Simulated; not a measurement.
**B on an Al site in AlN**

Level of theory: PBEsol, no spin polarisation, scalar-relativistic; plane waves to 420 eV (PAW set soft_2), k-mesh 2×2×2 shifted by half a step.

The relaxed host crystal (Kohn–Sham gap 4.09 eV):

```
Al N
1.0
     3.11378    0.00000    0.00000
    -1.55689    2.69661    0.00000
     0.00000    0.00000    4.98365
Al N
2 2
Direct
  0.66667 0.33333 0.49902
  0.33333 0.66667 0.99902
  0.66667 0.33333 0.88098
  0.33333 0.66667 0.38098
```

Supercell of 36 atoms, rows of the matrix [[2,1,-1],[-1,-2,-1],[-1,1,-1]] times the cell vectors; B on an Al site at (0.667, 0.333, 0.499) in fractions of the cell above. Atoms are relaxed at the host's cell.

Distances from the B atom (Å), by shell of the perfect crystal:

| shell | perfect crystal | relaxed, charge 0 |
| --- | --- | --- |
| 4 N | 1.89 | 1.68 (1.65 to 1.69) |
| 6 Al | 3.07 | 3.01 (2.98 to 3.05) |
| 1 N | 3.08 | 3.16 |
| 6 Al | 3.11 | 3.07 |

| charge | gap of the cell on the mesh (eV) | carriers |
| --- | --- | --- |
| 0 | 4.77 | none in the bands |

On this mesh the host's own supercell has a gap of 5.15 eV.

Formation energy of the neutral defect: 2.21 eV, taking atoms from and to the elements' standard states (no corrections for gases), so it belongs to those chemical potentials alone.

Relaxed cell at charge 0:

```
AlN B_Al charge 0
1.0
     4.6707    2.6966   -4.9836
     0.0000   -5.3932   -4.9836
    -4.6707    2.6966   -4.9836
B Al N
1 17 18
Direct
  0.0527 0.3861 0.0527
  0.0576 0.0588 0.3838
  0.3838 0.3910 0.7255
  0.7255 0.3910 0.3838
  0.3838 0.0588 0.0576
  0.0576 0.7171 0.7255
  0.3899 0.7232 0.3899
  0.7223 0.0557 0.7223
  0.7255 0.7171 0.0576
  0.7829 0.1162 0.1125
  0.7786 0.7781 0.4447
  0.1125 0.1162 0.7829
  0.4447 0.1119 0.4447
  0.1113 0.7695 0.1113
  0.7829 0.4459 0.7829
  0.1113 0.4446 0.4362
  0.4447 0.7781 0.7786
  0.4362 0.4446 0.1113
  0.9426 0.2759 0.9426
  0.9299 0.9264 0.2603
  0.2603 0.2633 0.5930
  0.5930 0.2633 0.2603
  0.2603 0.9264 0.9299
  0.9299 0.5936 0.5930
  0.2638 0.5971 0.2638
  0.5955 0.9288 0.5955
  0.5930 0.5936 0.9299
  0.9914 0.3247 0.2866
  0.9849 0.9862 0.6528
  0.2866 0.3247 0.9914
  0.6528 0.3182 0.6528
  0.3183 0.9844 0.3183
  0.9914 0.6200 0.9914
  0.3183 0.6516 0.6511
  0.6528 0.9862 0.9849
  0.6511 0.6516 0.3183
```

Caveats: semilocal functionals make gaps too small, which shifts levels too; small supercell, so energies and levels can be off by tenths of an eV; the atoms kept the symmetry of the start, so a distorted state could lie lower.

Boron draws its four nitrogen neighbours inward, from 1.89 to 1.68 Å, because its covalent radius is much smaller than that of aluminium. The contraction is incomplete: the B–N contacts remain longer than in tetrahedral boron nitride, since the surrounding Al–N network resists further collapse. Both aluminium shells follow inward only slightly, while the single non-bonded nitrogen moves away, so the relaxation is not a uniform shrinkage.

Boron and aluminium share a group and the oxidation state +3, which explains why neutral substitution leaves no carriers in the bands. The gap nevertheless falls from 5.15 to 4.77 eV on the same mesh. This suggests that local strain and boron-derived orbitals perturb the band edges, but the gap alone cannot distinguish this from a separate defect level.

The positive formation energy probably reflects both the elastic misfit and the replacement of strongly polar Al–N bonds by less ionic B–N bonds. It does not establish a solubility limit, which would also require comparison with competing boron nitride phases.

Time and hardware: 4 of the runs behind this (inputs of 4 to 36 atoms) took 1.1 to 15 s of wall time each, on 8 threads of Arm Neoverse V1. Of these: PBEsol single point (36 atoms), 1.4 s; PBEsol cell relaxation (4 atoms), 2.6 s; PBEsol relaxation (36 atoms), 15 s. Launch command: `dft run input.yaml --threads 8 --pin off --max-ram 16384MiB --backend cpu --events-out ev --progress --plain --runs-dir out`. The times give a sense of scale, and aren't a controlled comparison. The machines were shared, and the program was a development build.
